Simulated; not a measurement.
**Two runs on CsI**

The cell is COD entry 9008790, as deposited and not checked against the literature; nothing was relaxed.

First run: DFT, PBE, all-electron LAPW, scalar-relativistic.

Command: `dft run input.yaml --threads 1 --pin off --max-ram 2048MiB --backend cpu --events-out ev --progress --plain --runs-dir out` The run took 3.5 s on 1 thread of Intel(R) Xeon(R) Platinum 8259CL CPU @ 2.50GHz (Skylake/Cascade Lake), with other jobs on the host, peak memory 0.27 GiB.

```yaml
crystal:
  lattice:
    - [4.5667, 0.0, 0.0]
    - [0.0, 4.5667, 0.0]
    - [0.0, 0.0, 4.5667]
  atoms:
    - { symbol: Cs, position: [0.0, 0.0, 0.0] }
    - { symbol: I, position: [0.5, 0.5, 0.5] }
kpoints:
  mp_grid: { grid: [7, 7, 7] }
scf:
  occupations: { method: fermi_dirac, width: 0.01 }
hamiltonian:
  xc: pbe
  pseudopotentials: { kind: all_electron, lapw: { basis_error: 0.01 } }
output:
  forces: true
  stress: true
  eigenvalues: true
```

Result: converged; pressure 0.76 GPa; gap on the k mesh 3.91 eV (the mesh can miss the band edges); 8 SCF iterations.

No spin–orbit coupling, which matters for the heavy atoms here.

The input is then changed:

```diff
@@ -8,5 +8,5 @@
     - { symbol: I, position: [0.5, 0.5, 0.5] }
 kpoints:
-  mp_grid: { grid: [7, 7, 7] }
+  mp_grid: { grid: [4, 4, 4] }
 scf:
   occupations: { method: fermi_dirac, width: 0.01 }
@@ -18,3 +18,4 @@
   stress: true
   eigenvalues: true
+accuracy: low
```

Problem. What does the second run give?

Solution. It converged; energy at zero smearing +1.4 meV/atom from the first run; pressure 0.78 GPa; gap on the k mesh 3.89 eV; 8 SCF iterations.
